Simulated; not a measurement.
A plane-wave DFT run (scalar-relativistic PAW potentials unless the input names others): input and command.

```yaml
crystal:
  lattice:
    - [3.6256682231, 0.0, 0.0]
    - [0.0, 3.6256682231, 0.0]
    - [0.0, 0.0, 3.6256682231]
  atoms:
    - { symbol: Fe, position: [0.0, 0.5, 0.5], spin: 3.0 }
    - { symbol: Fe, position: [0.5, 0.5, 0.0], spin: 3.0 }
    - { symbol: Fe, position: [0.5, 0.0, 0.5], spin: 3.0 }
    - { symbol: Ge, position: [0.0, 0.0, 0.0], spin: -0.15 }
basis:
  ecutwfc: 500
kpoints:
  mp_grid: { grid: [1, 1, 1] }
hamiltonian:
  xc: r2scan
scf:
  occupations: { method: gaussian, width: 0.1 }
  max_iter: 100
output:
  forces: true
  eigenvalues: true
  stress: true
magnetization:
  spin_polarized: true
```

```bash
dft run input.yaml --threads 1 --pin off --max-ram 2560MiB --backend cpu --events-out ev --progress --plain --runs-dir out
```

Abridged log:
```
Pseudopotentials: kind: paw
Pseudopotential: Fe, paw, valence charge 16, recommended cutoff 500 eV (meta_gga)
Pseudopotential: Ge, paw, valence charge 14, recommended cutoff 500 eV (meta_gga)
Functional definition: r2SCAN
Crystal: 4 atoms, lattice volume = 47.661 Å³
Basis set: ecut = 500 eV, 1213 PW (Γ), exchange–correlation on 108×108×108 points (64 copies of the dense FFT grid, shifted against one another)
Bands: 43, of which v1, the nominal top of the filled ones, is band 31 counted from 1 (30 counted from 0)
Symmetry: 48 space group operations
Space group: Pm-3m (ITA 221), of the structure as read, at distance tolerance 3.6e-5 Å
Magnetic group: BNS 221.92 (UNI 1594), of the structure as read, at distance tolerance 3.6e-5 Å
k-points: 1
Initial density: superposition of atomic densities (chi_scale 0.1, normalization cell)
Starting moments: Σ|m| = 9.15 μB on 4 of 4 sites
Initial wavefunctions: pseudopotential atomic-orbital guess
Functional: x = r2scan, c = r2scan; τ floored in thin density (d = 2e-4 eV/Å³)
SCF iter   1: F=—  HF=-17751.311926 eV  |F-HF|=—  |Δ(HF+E_count)|=         —  Δρ=9.11e-2 (↑2.70e-2 ↓9.11e-2) dr2=2.85e0  dr2_τ=2.27e-2  dr2_m=9.03e-1  M=9.304 μB ∫|m|=9.490 μB  β_m=1.00  ethr=3.10e-3  ⟨swp⟩=4.5  Hψ=275  notcnv=0
Mixer restart at iter 1: flushing history
spin=Collinear: Resta preconditioning applied to the charge; magnetization (m = ρ↑ − ρ↓) channel mixes plain (no charge-response kernel on spin).
SCF iter   2: F=—  HF=-17752.179074 eV  |F-HF|=—  |Δ(HF+E_count)|=   8.67e-1  Δρ=3.27e-2 (↑2.77e-2 ↓3.27e-2) dr2=3.33e-1  dr2_τ=1.26e-2  dr2_m=2.24e-1  M=9.999 μB ∫|m|=10.213 μB  β_m=1.00  ethr=3.10e-3  ⟨swp⟩=2.0  Hψ=147  notcnv=0  defer=7  κ⁻¹=1.0e0(r=1)
SCF iter   3: F=—  HF=-17753.878759 eV  |F-HF|=—  |Δ(HF+E_count)|=    1.70e0  Δρ=1.51e-2 (↑1.33e-2 ↓1.51e-2) dr2=1.25e-1  dr2_τ=1.83e-3  dr2_m=4.48e-3  M=10.000 μB ∫|m|=10.282 μB  β_m=1.00  ethr=5.37e-4  ⟨swp⟩=2.0  Hψ=147  notcnv=0  defer=7  κ⁻¹=1.2e-1(r=2)
SCF iter   4: F=—  HF=-17755.103034 eV  |F-HF|=—  |Δ(HF+E_count)|=         —  Δρ=1.04e-2 (↑9.75e-3 ↓1.04e-2) dr2=5.49e-2  dr2_τ=8.01e-4  dr2_m=1.89e-3  M=10.000 μB ∫|m|=10.341 μB  β_m=1.00  ethr=2.02e-4  ⟨swp⟩=2.5  Hψ=139  notcnv=0  defer=7
Mixer restart at iter 4: flushing history
SCF iter   5: F=—  HF=-17755.577692 eV  |F-HF|=—  |Δ(HF+E_count)|=   4.75e-1  Δρ=7.84e-3 (↑7.62e-3 ↓7.84e-3) dr2=3.34e-2  dr2_τ=4.98e-4  dr2_m=5.24e-4  M=10.000 μB ∫|m|=10.364 μB  β_m=1.00  ethr=8.85e-5  ⟨swp⟩=2.0  Hψ=144  notcnv=0  defer=7  κ⁻¹=1.0e0(r=1)
SCF iter   6: F=—  HF=-17756.092029 eV  |F-HF|=—  |Δ(HF+E_count)|=   5.14e-1  Δρ=4.44e-3 (↑4.05e-3 ↓4.44e-3) dr2=1.82e-2  dr2_τ=2.35e-4  dr2_m=4.50e-5  M=10.000 μB ∫|m|=10.388 μB  β_m=1.00  ethr=5.38e-5  ⟨swp⟩=2.0  Hψ=162  notcnv=0  defer=7  κ⁻¹=9.7e-3(r=2)
SCF iter   7: F=—  HF=-17756.203359 eV  |F-HF|=—  |Δ(HF+E_count)|=   1.11e-1  Δρ=2.40e-3 (↑2.40e-3 ↓1.64e-3) dr2=4.15e-3  dr2_τ=5.01e-5  dr2_m=5.19e-4  M=10.000 μB ∫|m|=10.364 μB  β_m=1.00  ethr=2.93e-5  ⟨swp⟩=2.0  Hψ=153  notcnv=0  defer=7  κ⁻¹=4.8e-3(r=3)
SCF iter   8: F=—  HF=-17756.219800 eV  |F-HF|=—  |Δ(HF+E_count)|=   1.64e-2  Δρ=9.21e-4 (↑9.21e-4 ↓8.42e-4) dr2=6.01e-4  dr2_τ=5.39e-6  dr2_m=2.10e-4  M=10.000 μB ∫|m|=10.365 μB  β_m=1.00  ethr=6.70e-6  ⟨swp⟩=2.0  Hψ=152  notcnv=0  defer=7  κ⁻¹=4.3e-3(r=4)
   ...
SCF iter  13: F=—  HF=-17756.144534 eV  |F-HF|=—  |Δ(HF+E_count)|=   2.66e-1  Δρ=4.56e-3 (↑4.56e-3 ↓4.53e-3) dr2=4.59e-4  dr2_τ=5.32e-5  dr2_m=8.63e-3  M=8.000 μB ∫|m|=10.536 μB  β_m=1.00  ethr=8.06e-5  ⟨swp⟩=2.0  Hψ=141  notcnv=0  defer=7
SCF iter  14: F=—  HF=-17756.156985 eV  |F-HF|=—  |Δ(HF+E_count)|=   1.25e-2  Δρ=1.30e-3 (↑8.90e-4 ↓1.30e-3) dr2=3.22e-4  dr2_τ=9.86e-6  dr2_m=2.32e-4  M=8.000 μB ∫|m|=10.557 μB  β_m=1.00  ethr=7.40e-7  ⟨swp⟩=2.5  Hψ=169  notcnv=0  defer=7  κ⁻¹=1.0e0(r=1)
SCF iter  15: F=—  HF=-17756.157904 eV  |F-HF|=—  |Δ(HF+E_count)|=         —  Δρ=6.99e-4 (↑5.85e-4 ↓6.99e-4) dr2=1.96e-4  dr2_τ=3.90e-6  dr2_m=4.84e-6  M=8.000 μB ∫|m|=10.558 μB  ethr=5.19e-7  ⟨swp⟩=2.0  Hψ=120  notcnv=0  defer=7
Mixer restart at iter 15: flushing history
SCF iter  16: F=—  HF=-17756.221004 eV  |F-HF|=—  |Δ(HF+E_count)|=         —  Δρ=5.54e-5 (↑5.26e-5 ↓5.54e-5) dr2=3.72e-6  dr2_τ=3.47e-8  dr2_m=1.31e-8  M=10.000 μB ∫|m|=10.376 μB  β_m=1.00  ethr=1.02e-8  ⟨swp⟩=3.5  Hψ=236  notcnv=0  defer=6
SCF iter  17: F=—  HF=-17756.221014 eV  |F-HF|=—  |Δ(HF+E_count)|=   1.04e-5  Δρ=4.51e-5 (↑4.35e-5 ↓4.51e-5) dr2=2.90e-6  dr2_τ=2.39e-8  dr2_m=3.28e-9  M=10.000 μB ∫|m|=10.376 μB  β_m=1.00  ethr=5.99e-9  ⟨swp⟩=1.0  Hψ=102  notcnv=0  defer=6  κ⁻¹=1.0e0(r=1)
SCF iter  18: F=—  HF=-17756.221028 eV  |F-HF|=—  |Δ(HF+E_count)|=   1.38e-5  Δρ=2.19e-5 (↑2.19e-5 ↓1.80e-5) dr2=1.29e-6  dr2_τ=4.08e-9  dr2_m=2.95e-9  M=10.000 μB ∫|m|=10.376 μB  β_m=1.00  ethr=4.68e-9  ⟨swp⟩=2.5  Hψ=149  notcnv=0  defer=6  κ⁻¹=8.7e-3(r=2)
SCF iter  19: F=—  HF=-17756.221028 eV  |F-HF|=—  |Δ(HF+E_count)|=   3.42e-7  Δρ=6.04e-6 (↑3.46e-6 ↓6.04e-6) dr2=2.24e-8  dr2_τ=5.11e-10  dr2_m=6.67e-9  M=10.000 μB ∫|m|=10.375 μB  β_m=1.00  ethr=2.08e-9  ⟨swp⟩=2.0  Hψ=115  notcnv=0  defer=6  κ⁻¹=1.4e-3(r=3)
SCF iter  20: F=-17756.221028 eV  HF=-17756.221028 eV  |F-HF|=5.17e-10  |Δ(HF+E_count)|=   2.04e-7  Δρ=4.54e-6 (↑4.54e-6 ↓2.31e-6) dr2=1.92e-8  dr2_τ=1.17e-10  dr2_m=2.59e-9  M=10.000 μB ∫|m|=10.375 μB  ethr=3.61e-11  ⟨swp⟩=6.0  Hψ=332  notcnv=0
SCF 1 converged in 20 iterations: F = -17756.221028 eV  dr2 = 1.92e-8
this state was not tested for a lower state beside it, because the mixer in use, unlike msr1, does not test its closes by its own steps (another_mixer; see scf.mixing.algorithm and scf.lower_state_search)
SCF converged after 20 iterations
Magnetization: 10.0000 μB (36.0000 up, 26.0000 down)
Absolute magnetization: 10.3782 μB (∫|ρ↑−ρ↓|, with the PAW one-centre terms)
Spin contamination: 0.1480 ħ² per cell (⟨S²⟩ above its minimum at these occupations)
Per-site moments (μB) at R_I (Å): [(3.18711734, 1.05754051), (3.18711734, 1.05754051), (3.18711734, 1.05754051), (0.26726220, 1.05754051)]
Free energy (F): -17756.221028 eV
Harris-Foulkes:  -17756.221028 eV  (|F-HF|=5.17e-10)
Internal energy: -17756.143897 eV  (E = F + TS)
E sigma→0 (E₀):  -17756.182462 eV
Entropy (-TS):   -0.077131 eV (-19.283 meV/atom)
Fermi energy:    17.695120 eV
--- Forces (eV/Å), atoms counted from 1 ---
  atom   1  Fe     0.00000000     0.00000000     0.00000000
  atom   2  Fe     0.00000000     0.00000000     0.00000000
  atom   3  Fe     0.00000000     0.00000000     0.00000000
  atom   4  Ge     0.00000000     0.00000000     0.00000000
--- Stress (GPa, compression-positive) ---
       14.150908       0.000000       0.000000
        0.000000      14.150908       0.000000
        0.000000       0.000000      14.150908
  P = ⅓ Tr σ = 14.1509 GPa (141.509 kbar)
```

Task: Find the fault.

Result: The fault is one k-point for a small cell (kpoints.mp_grid.grid: [12, 12, 12] → [1, 1, 1], the first being the value of the sound run). Setting it back cures it. The run converged all the same, with an energy at zero smearing 1.2 eV/atom above the reference's, pressure 14.15 GPa, largest force 0.000 eV/Å, no gap on the mesh, so convergence alone doesn't show that an input is right. A reference run from the same start on usual settings converged with pressure 5.42 GPa, largest force 0.000 eV/Å, no gap on the mesh.

Time: 3.9 s on 1 thread of Arm Neoverse V2, on a shared host, peak memory 0.37 GiB.